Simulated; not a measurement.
RhPb: how the free axis answers a strain

RhPb, P6/mmm, a = 5.705 Å, c = 4.459 Å. The structure is a COD entry; whether it is the stable form wasn't checked. The program: r2SCAN, PAW, 500 eV, Γ-centred 6×6×8 mesh on 6 atoms, Gaussian smearing 0.10 eV; no spin polarisation. Series: biaxial strain in the a-b plane, c and atoms relaxed; x is the strain in per cent. y is the change of c in per cent of 4.459 Å.

| x (%) | y (%) |
| --- | --- |
| -6.0 | ? |
| -4.0 | 2.72 |
| -2.0 | 1.28 |
| 0.0 | 0.00 |
| 2.0 | -1.28 |
| 4.0 | -2.57 |
| 6.0 | -3.99 |

Problem. Fit y = c1 x + c2 x² to the other rows, say what c1 measures, and predict the missing y.

Solution. Least squares on the rows shown. y = −0.6642 x + 0.001216 x². With no stress along c, c1 = −2C13/C33 = -0.664. With a term in x³ added, the coefficient of x becomes -0.6353, 4 % less, which shows how far this figure hangs on the form. At x = -6.0 the fit asked for gives 4.03 %. The run gave 4.46 %, so the fit is 0.43 % too low, 5.1 % of the span of the series, against an rms of 0.05 % on the fitted rows. The row lies outside the fitted range. With a term in x³ added, a fit to the same known rows predicts 4.32 %, so most of the miss is curvature that the known rows already hold.

Spin–orbit coupling is left out, which can shift energies with elements as heavy as these.

Wall times with 6 atoms in the input, where recorded: r2SCAN single point, 13 s; r2SCAN cell relaxation (6 runs), 58 to 73 s each. They ran on one thread of Intel Xeon 6975P-C (Granite Rapids). Launch command: `dft run input.yaml --threads 1 --pin off --max-ram 2560MiB --backend cpu --events-out ev --progress --plain --runs-dir out`. Each time covers all that its run computed. The hosts were shared, and the program was a development build.
